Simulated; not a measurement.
Geometry optimisation: input, command and trajectory.

```yaml
crystal:
  lattice:
    - [3.884867761, 0.0, 0.0]
    - [-1.9424338805, 3.3643941713, 0.0]
    - [0.0, 0.0, 19.2136092087]
  atoms:
    - { symbol: Ga, position: [0.3333333333, 0.6666666667, 0.3333310581] }
    - { symbol: Ga, position: [0.6666666667, 0.3333333333, 0.1666643915] }
    - { symbol: As, position: [0.3333333333, 0.6666666667, 0.1246689419] }
    - { symbol: P, position: [0.6666666667, 0.3333333333, 0.2913356085] }
    - { symbol: Ga, position: [0.3333333333, 0.6666666667, 0.6666643915] }
    - { symbol: Ga, position: [0.6666666667, 0.3333333333, 0.4999977248] }
    - { symbol: P, position: [0.3333333333, 0.6666666667, 0.4580022752] }
    - { symbol: As, position: [0.6666666667, 0.3333333333, 0.6246689419] }
    - { symbol: Ga, position: [0.3333333333, 0.6666666667, 0.9999977248] }
    - { symbol: Ga, position: [0.6666666667, 0.3333333333, 0.8333310581] }
    - { symbol: P, position: [0.3333333333, 0.6666666667, 0.7913356085] }
    - { symbol: P, position: [0.6666666667, 0.3333333333, 0.9580022752] }
basis:
  ecutwfc: 420
kpoints:
  mp_grid: { grid: [12, 12, 2] }
hamiltonian:
  xc: pbesol
scf:
  occupations: { method: gaussian, width: 0.01 }
output:
  forces: true
  stress: true
  eigenvalues: true
  populations: true
relax:
  adjacent_minimum: "off"
  f_tol: 0.01
  max_steps: 45
  cell: { stress_tol: 0.05 }
```

```bash
dft run input.yaml --threads 2 --pin off --max-ram 5120MiB --backend cpu --events-out ev --progress --plain --runs-dir out
```

Level of theory: DFT PBEsol, scalar-relativistic, plane waves, PAW.

Of 5 frames 5 are shown, positions in Å and forces in eV/Å; the SCF threshold varies from step to step. Steps run on the plane waves of an earlier cell, with a Pulay correction in the pressure. The basis is chosen afresh for the last frame, the zero of the energies, and can be on the way; energy and pressure step there, also at an unchanged geometry.

```xyz
12
Lattice="3.8849 0.0000 0.0000 -1.9424 3.3644 0.0000 0.0000 0.0000 19.2136" Properties=species:S:1:pos:R:3:forces:R:3 pbc="T T T" step=1 free_energy_over_end_meV_per_atom=7.31 pressure_GPa=0.08
Ga    0.0000    2.2429    6.4045    0.0000    0.0000    0.0130
Ga    1.9424    1.1215    3.2022    0.0000    0.0000    0.6700
As    0.0000    2.2429    2.3953    0.0000    0.0000    0.0120
P     1.9424    1.1215    5.5976    0.0000    0.0000    0.0290
Ga    0.0000    2.2429   12.8090    0.0000    0.0000    0.6700
Ga    1.9424    1.1215    9.6068    0.0000    0.0000   -0.6650
P     0.0000    2.2429    8.7999    0.0000    0.0000   -0.0600
As    1.9424    1.1215   12.0021    0.0000    0.0000    0.0120
Ga    0.0000    2.2429   19.2136    0.0000    0.0000   -0.6650
Ga    1.9424    1.1215   16.0113    0.0000    0.0000    0.0130
P     0.0000    2.2429   15.2044    0.0000    0.0000    0.0290
P     1.9424    1.1215   18.4067    0.0000    0.0000   -0.0600
12
Lattice="3.8862 0.0000 0.0000 -1.9431 3.3655 0.0000 0.0000 0.0000 19.2148" Properties=species:S:1:pos:R:3:forces:R:3 pbc="T T T" step=2 free_energy_over_end_meV_per_atom=0.19 pressure_GPa=-0.12
Ga    0.0000    2.2437    6.4038    0.0000    0.0000    0.0410
Ga    1.9431    1.1218    3.2667    0.0000    0.0000    0.0410
As    0.0000    2.2437    2.3824    0.0000    0.0000    0.0830
P     1.9431    1.1218    5.6392    0.0000    0.0000   -0.1430
Ga    0.0000    2.2437   12.8742    0.0000    0.0000    0.0410
Ga    1.9431    1.1218    9.5442    0.0000    0.0000   -0.0490
P     0.0000    2.2437    8.7721    0.0000    0.0000    0.0260
As    1.9431    1.1218   11.9898    0.0000    0.0000    0.0830
Ga    0.0000    2.2437   19.1516    0.0000    0.0000   -0.0490
Ga    1.9431    1.1218   16.0112    0.0000    0.0000    0.0410
P     0.0000    2.2437   15.2466    0.0000    0.0000   -0.1430
P     1.9431    1.1218   18.3795    0.0000    0.0000    0.0260
12
Lattice="3.8833 0.0000 0.0000 -1.9417 3.3631 0.0000 0.0000 0.0000 19.2234" Properties=species:S:1:pos:R:3:forces:R:3 pbc="T T T" step=3 free_energy_over_end_meV_per_atom=0.00 pressure_GPa=-0.03
Ga    0.0000    2.2421    6.4077    0.0000    0.0000    0.0100
Ga    1.9417    1.1210    3.2692    0.0000    0.0000    0.0100
As    0.0000    2.2421    2.3884    0.0000    0.0000    0.0100
P     1.9417    1.1210    5.6327    0.0000    0.0000   -0.0240
Ga    0.0000    2.2421   12.8809    0.0000    0.0000    0.0100
Ga    1.9417    1.1210    9.5494    0.0000    0.0000   -0.0100
P     0.0000    2.2421    8.7772    0.0000    0.0000    0.0040
As    1.9417    1.1210   12.0001    0.0000    0.0000    0.0100
Ga    0.0000    2.2421   19.1611    0.0000    0.0000   -0.0100
Ga    1.9417    1.1210   16.0194    0.0000    0.0000    0.0100
P     0.0000    2.2421   15.2444    0.0000    0.0000   -0.0240
P     1.9417    1.1210   18.3889    0.0000    0.0000    0.0040
12
Lattice="3.8835 0.0000 0.0000 -1.9417 3.3632 0.0000 0.0000 0.0000 19.2147" Properties=species:S:1:pos:R:3:forces:R:3 pbc="T T T" step=4 free_energy_over_end_meV_per_atom=0.00 pressure_GPa=0.00
Ga    0.0000    2.2421    6.4050    0.0000    0.0000    0.0010
Ga    1.9417    1.1211    3.2678    0.0000    0.0000    0.0010
As    0.0000    2.2421    2.3883    0.0000    0.0000   -0.0030
P     1.9417    1.1211    5.6289    0.0000    0.0000    0.0000
Ga    0.0000    2.2421   12.8752    0.0000    0.0000    0.0010
Ga    1.9417    1.1211    9.5444    0.0000    0.0000    0.0020
P     0.0000    2.2421    8.7739    0.0000    0.0000   -0.0020
As    1.9417    1.1211   11.9957    0.0000    0.0000   -0.0030
Ga    0.0000    2.2421   19.1517    0.0000    0.0000    0.0020
Ga    1.9417    1.1211   16.0123    0.0000    0.0000    0.0010
P     0.0000    2.2421   15.2362    0.0000    0.0000    0.0000
P     1.9417    1.1211   18.3813    0.0000    0.0000   -0.0020
12
Lattice="3.8835 0.0000 0.0000 -1.9417 3.3632 0.0000 0.0000 0.0000 19.2147" Properties=species:S:1:pos:R:3:forces:R:3 pbc="T T T" step=5 free_energy_over_end_meV_per_atom=0.00 pressure_GPa=0.00
Ga    0.0000    2.2421    6.4050    0.0000    0.0000    0.0010
Ga    1.9417    1.1211    3.2678    0.0000    0.0000    0.0020
As    0.0000    2.2421    2.3883    0.0000    0.0000   -0.0030
P     1.9417    1.1211    5.6289    0.0000    0.0000    0.0000
Ga    0.0000    2.2421   12.8752    0.0000    0.0000    0.0020
Ga    1.9417    1.1211    9.5444    0.0000    0.0000    0.0020
P     0.0000    2.2421    8.7739    0.0000    0.0000   -0.0020
As    1.9417    1.1211   11.9957    0.0000    0.0000   -0.0030
Ga    0.0000    2.2421   19.1517    0.0000    0.0000    0.0020
Ga    1.9417    1.1211   16.0123    0.0000    0.0000    0.0010
P     0.0000    2.2421   15.2362    0.0000    0.0000    0.0000
P     1.9417    1.1211   18.3813    0.0000    0.0000   -0.0020
```

Time: 3.2 min on 2 threads of Arm Neoverse V2 (shared host), peak memory 0.88 GiB.